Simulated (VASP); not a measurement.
Here is a VASP 6.6.1 calculation.

Contents of INCAR:

```
  ALGO = Normal
  EDIFF = 1E-6
  ENCUT = 520
  GGA = PE
  ISIF = 2
  ISMEAR = 0
  LASPH = T
  LCHARG = F
  LREAL = F
  LWAVE = F
  NBANDS = 26
  NELM = 100
  PREC = Accurate
  SIGMA = 0.05
```

Contents of KPOINTS:

```
k-points
0
Gamma
  4 4 2
```

File POSCAR:

```
LaI
1.0
    3.9383017523     -0.0000000001      0.0000000000
   -1.9691508761      3.4106693653      0.0000000000
    0.0000000000      0.0000000000      9.6671702065
La I
2 2
Direct
    0.0000000000      0.0000000000      0.0000000000
    0.0000000000      0.0000000000      0.5000000000
    0.3333333333      0.6666666667      0.2500000000
    0.6666666667      0.3333333333      0.7500000000
```

Potentials or basis: VASP PAW PBE potentials, release 64 (La, I).

The run is started by

```bash
$ cat potpaw_PBE.64/La/POTCAR potpaw_PBE.64/I/POTCAR > POTCAR
$ mpirun -np 1 vasp_std > vasp.out
```

**Question.** What does it give for the pressure?

**Answer.** 1.2 GPa.

**Question.** What does it give for the band gap on the k mesh?

**Answer.** 0.13 eV, direct.

Stress tensor (GPa, compression positive):
```
1.25 0.00 0.00
0.00 1.25 0.00
0.00 0.00 0.99
```

Caveat: the k mesh is coarse (spacing up to 0.46 Å⁻¹), so the values aren't converged; spin-orbit coupling is left out, which moves the levels of the heavy elements. As with any semilocal functional, this PBE gap is likely too small.

Timing: the PBE single point behind this (4 atoms in its input) needed 36 s (wall time) on one MPI rank of Intel Xeon Platinum 8259CL (Skylake/Cascade Lake). The host was shared, so the time is rough.
